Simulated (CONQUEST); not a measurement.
# TiS under changes of volume

One of the cells (14.870 Å³/atom); the others are scaled copies at fixed shape and fractional positions:

```xyz
4
Lattice="3.2171 0.0000 0.0000 0.0000 3.2672 0.0000 0.0000 0.0000 5.6589" Properties=species:S:1:pos:R:3 pbc="T T T"
Ti    0.0000    0.0000    3.7726
Ti    0.0000    1.6336    0.9432
S     1.6085    0.0000    0.0000
S     1.6085    1.6336    2.8295
```

The cell comes from a database or a generator and needn't be the stable form of this composition.

```yaml
Program: CONQUEST 1.3
Functional: PBE
Potentials_or_basis: PseudoDojo NC PBE, DZP, grid of 36 × 36 × 60 points
k_mesh: 8 × 8 × 5
Occupations: fermi-dirac, width 0.05 eV
Spin: no spin polarisation
```

```csv
volume (Å³/atom),energy over the lowest point (meV/atom),pressure (GPa),largest force (eV/Å)
13.978,40.04,12.6,0.004
14.275,20.49,8.6,0.004
14.572,7.50,5.2,0.005
14.870,0.98,1.9,0.004
15.167,0.00,-0.8,0.003
15.465,?,?,?
15.762,12.24,-5.6,0.002
```

Question: What does the run at 15.465 Å³/atom give?

Answer: Energy over the lowest point 3.97 meV/atom; pressure -3.4 GPa; largest force 0.006 eV/Å.

Worked out: A Birch-Murnaghan fit of order 3 (a polynomial in V^(-2/3)) to the other rows has its minimum at 15.08 Å³/atom with B0 = V·E''(V) = 140 GPa and B' = 4.6 at fixed shape and positions, which overstates the stiffness. It gives 3.89 meV/atom at 15.465 Å³/atom, against the run's 3.97, and -dE/dV = -3.4 GPa, against -3.4.

Energies are extrapolated to zero smearing.

Caveats: the basis of atomic orbitals isn't converged, which shifts pressures, moduli and gaps.

Timing: 7 timed runs behind this (PBE equation of state) took 87 s to 1.8 min of wall time each (median 91 s), on one thread of Intel Xeon 6975P-C (Granite Rapids). Launch command: `Conquest`. The hosts were shared, so the times are rough.
